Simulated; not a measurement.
The system is FeCu.

```xyz
2
Lattice="1.4383 -1.9879 0.0000 1.4383 1.9879 0.0000 0.0000 0.0000 4.1381" Properties=species:S:1:pos:R:3 pbc="T T T"
Cu    1.4383    0.0000    2.0691
Fe    0.0000    0.0000    0.0000
```

The cell comes from a database or a generator and needn't be the stable form of this composition.

Base run:

* Program: an electronic-structure code
* Functional: revPBE
* Potentials or basis: built-in PAW
* Cutoff: 420 eV (not typed: the program's choice for these potentials)
* k mesh: 8 × 8 × 5
* Occupations: fermi-dirac, width 0.05 eV
* Spin: collinear spin, ferromagnetic start
* Starting moments: [0.6, 3.0] μB

Its results: band gap on the k mesh none (metal or under the smearing width); pressure 5.3 GPa; net moment 2.60 μB per cell; site moments Cu +0.08; Fe +2.57 μB.

Task: After a change of settings the same cell gave: band gap on the k mesh none (metal or under the smearing width); pressure -7.1 GPa; net moment 2.60 μB per cell; site moments Cu +0.09; Fe +2.54 μB. Which change was it?
A. functional from revPBE to RPBE
B. functional from revPBE to PBEsol
C. functional from revPBE to BLYP
D. functional from revPBE to LDA

Result: B.

PBEsol binds more tightly than revPBE, so the same cell stands under less pressure.

Caveats: the PAW data sets come from PBE, with cores solved anew for the run's functional, which leaves a small shift of forces and pressure.

Wall times with 2 atoms in the input: RPBE band structure, 5.8 s; PBE band structure, 5.8 s; BLYP band structure, 5.9 s; PBEsol band structure, 6 s; LDA band structure, 6.7 s; revPBE band structure, 7 s. They ran on 2 threads of Arm Neoverse V2. Each time covers all that its run computed. The hosts were shared with other jobs. The program was a development build.
